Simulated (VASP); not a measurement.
Input of a VASP 6.6.1 run:

File run.py:

```python
from ase import Atoms
from ase.calculators.vasp import Vasp
from ase.dft.bandgap import bandgap

atoms = Atoms(
    ['Rb', 'Cl'],
    cell=[[3.93597051, 0.0, 0.0], [0.0, 3.93597051, 0.0], [0.0, 0.0, 3.93597051]],
    scaled_positions=[[0.0, 0.0, 0.0], [0.5, 0.5, 0.5]],
    pbc=True,
)
calc = Vasp(
    directory='calc',
    xc='pbe',
    pp='PBE',
    setups='recommended',
    pp_version='54',
    prec='Accurate',
    encut=520,
    ediff=1e-06,
    ismear=0,
    sigma=0.05,
    lreal=False,
    lasph=True,
    nelm=60,
    algo='Normal',
    isif=2,
    lwave=False,
    lcharg=True,
    lelf=True,
    lvhar=True,
    kpts=[7, 7, 7],
    gamma=True,
    nbands=15,
)
atoms.calc = calc

print('energy (eV):', atoms.get_potential_energy())
print('free energy (eV):', atoms.get_potential_energy(force_consistent=True))
print('forces (eV/A):')
print(atoms.get_forces())
print('stress (eV/A^3, Voigt):', atoms.get_stress())
print('Fermi level (eV):', calc.get_fermi_level())
gap, top, bottom = bandgap(calc)
print('band gap (eV):', gap, 'from (spin, k, band)', top, 'to', bottom)
```

Potentials or basis: VASP PAW PBE potentials, release 54 (Rb_sv, Cl).

Run with:

```bash
$ python run.py
```

(1) Predict the pressure.

(2) What does it give for the band gap on the k mesh?

## Answers

(1) 0.9 GPa.

(2) 4.99 eV, indirect (least direct gap 5.06 eV).

Caveat: an odd mesh through Γ misses points on the zone boundary, where band edges often lie.

The PBE single point behind this (2 atoms in its input) needed 18 s (wall time) on one MPI rank of Intel Xeon Platinum 8488C (Sapphire Rapids). The host was shared with other jobs.
